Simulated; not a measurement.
# What spin–orbit coupling does to the bands of YAu

```
Y Au
1.0
     3.55900    0.00000    0.00000
     0.00000    3.55900    0.00000
     0.00000    0.00000    3.55900
Y Au
1 1
Direct
  0.50000 0.50000 0.50000
  0.00000 0.00000 0.00000
```

Atom numbers follow the list: Y1, Au2.

The cell is COD entry 1510318, as deposited and not checked against the literature; nothing was relaxed.

Methods: DFT, PBE, all-electron LAPW, scalar-relativistic; DFT, PBE, all-electron LAPW, Dirac equation with spin-orbit coupling.

Numerical set-up: a Γ-centred 10×10×10 k mesh, Fermi–Dirac smearing of 0.05 eV, basis error target 1 meV/atom, no spin polarisation.

Levels between -8 and 4 eV, each run counted from its own valence-band top where it has a gap, else its Fermi level. Scalar levels are listed once for both spins; with the coupling every spinor state is counted. Levels near the edges of the range can cross them.

**Question.** At Γ (0.000, 0.000, 0.000) the scalar-relativistic levels are -7.56, -5.69 (×2), -4.44 (×3), 0.91 (×2). What are they with spin–orbit coupling?

**Answer.** -7.52 (×2), -6.01 (×4), -4.42 (×4), -3.81 (×2), 0.98 (×4).

**Question.** At M (0.500, 0.500, 0.000) the scalar-relativistic levels are -5.90, -5.71, -4.99 (×2), -3.74, -2.77, 0.22 (×2), 1.43, 3.76 (×2). What are they with spin–orbit coupling?

**Answer.** -6.16 (×2), -6.00 (×2), -5.07 (×2), -4.65 (×2), -3.50 (×2), -2.63 (×2), -0.08 (×2), 0.45 (×2), 1.51 (×2), 3.77 (×2), 3.86 (×2).

**Question.** At X (0.000, 0.500, 0.000) the scalar-relativistic levels are -5.48, -5.24, -4.61 (×2), -4.28, -3.33, -2.96, -0.01, 1.37 (×2), 3.94. What are they with spin–orbit coupling?

**Answer.** -5.75 (×2), -5.72 (×2), -4.79 (×2), -4.24 (×2), -3.81 (×2), -3.33 (×2), -2.74 (×2), 0.04 (×2), 1.24 (×2), 1.54 (×2), 3.98 (×2).

Of two timed runs behind this (inputs of 2 atoms), the shorter needed 33 s of wall time and the longer 4.6 min, on one thread of Arm Neoverse V1 (where recorded). Launch command: `dft run input.yaml --threads 1 --pin off --max-ram 2048MiB --backend cpu --events-out ev --progress --plain --runs-dir out`. Some hosts were shared, and the program was a development build.
